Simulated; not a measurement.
Debugging cell relaxations under several functionals of LaZnSbO, space group P4/nmm (the Python package of the program (0.2.0)).

`lattice.py`:
```python
# -*- coding: utf-8 -*-
"""Relaxed cell of LaZnSbO under several functionals."""

import warnings

import dft as az
import numpy as np

def edges_and_angles(cell):
    cell = np.asarray(cell)
    a, b, c = np.linalg.norm(cell, axis=1)
    cosines = cell[1] @ cell[2] / (b * c), cell[0] @ cell[2] / (a * c), cell[0] @ cell[1] / (a * b)
    return (a, b, c, *np.degrees(np.arccos(cosines)))

warnings.simplefilter("ignore", az.DeckWarning)

cell = (
    az.Lattice.from_parameters(4.246295, 4.246295, 9.666095, alpha=90, beta=90, gamma=90)
    .space_group(129, hermann_mauguin="P4/nmm", origin_choice=1)
    .atom("La", (0.0, 0.5, 0.880692))
    .atom("Zn", (0.0, 0.0, 0.5))
    .atom("Sb", (0.5, 0.0, 0.68015))
    .atom("O", (0.5, 0.5, 0.0))
)

calculation = (
    cell.calculation()
    .kpoints(6, 6, 4)  # the mesh must be finer for metals
    .occupations("fixed")
    .relax(cell=True)  # relax until the tolerances are met
)

levels = [("pbesol", "none"), ("pbesol", "d3bj"), ("lda", "none")]
print("level            a       b       c    alpha   beta  gamma  V/atom  steps")
for name, dispersion in levels:
    seen = []
    run = calculation.functional(name, dispersion=dispersion).session().plan()
    res = run.execute(on_event=lambda e: seen.append(e) if e["event"] == "relax_step" else None)
    cell = res.lattice.cell_ang
    label = name if dispersion == "none" else f"{name}+{dispersion}"
    print("{:13s} {:7.4f} {:7.4f} {:7.4f} {:6.2f} {:6.2f} {:6.2f}".format(label, *edges_and_angles(cell)), f"{abs(np.linalg.det(cell)) / len(res.lattice.sites):7.3f} {len(seen):5d}")
```

```console
$ python lattice.py
level            a       b       c    alpha   beta  gamma  V/atom  steps
RunWarning: iter 2: σ=0 fill of 44 bands saw a band overlap (occupied 10.6306 eV > unoccupied 10.6282 eV) — on an unconverged iterate often a transient of an unconverged empty band; one that stands [...]
RunWarning: a fill by count may have filled part of one level: at k-index 0 the highest filled band, 11.380588 eV, and the lowest empty band, 11.380588 eV, stand 1.599e-14 eV apart, within the [...]
RunWarning: the bands overlap at the fill by count (44 filled at each k-point of a channel): the highest filled level, 11.380588 eV at k-index 0, stands 0.0472 eV over the lowest empty one, 11.333386 [...]
pbesol         4.1881  4.1881  9.4081  90.00  90.00  90.00  20.627     9
pbesol+d3bj    4.1510  4.1510  9.1402  90.00  90.00  90.00  19.686    10
lda            4.1521  4.1521  9.2778  90.00  90.00  90.00  19.993     9
```
(Warnings from the package without file and line, shortened, repeats left out.)

The script ran to its end, but the result can't be trusted. Why?

The fault: fixed occupations, though the bands overlap at this level of theory. The change:

```diff
--- before
+++ after
@@ -28,3 +28,3 @@
     .kpoints(6, 6, 4)  # the mesh must be finer for metals
-    .occupations("fixed")
+    .occupations("fermi_dirac", width=0.1)
     .relax(cell=True)  # relax until the tolerances are met
```

The mended script runs so:

```console
$ python lattice.py
level            a       b       c    alpha   beta  gamma  V/atom  steps
pbesol         4.1911  4.1911  9.3946  90.00  90.00  90.00  20.627     9
pbesol+d3bj    4.1511  4.1511  9.1421  90.00  90.00  90.00  19.691     9
lda            4.1527  4.1527  9.2770  90.00  90.00  90.00  19.997     9
```

Caveats:
- Dispersion corrections can be off by several per cent in the lattices of metals, and by several GPa in the pressure at a fixed cell.
- This cell is a computed structure, which may not be the phase found in nature.
- Wall time of the script: 9.4 min on 1 thread of Arm Neoverse V1, on a shared host, peak memory 0.68 GiB.

(A comment or docstring line of the script was reworded after the run, the code is as it ran.)
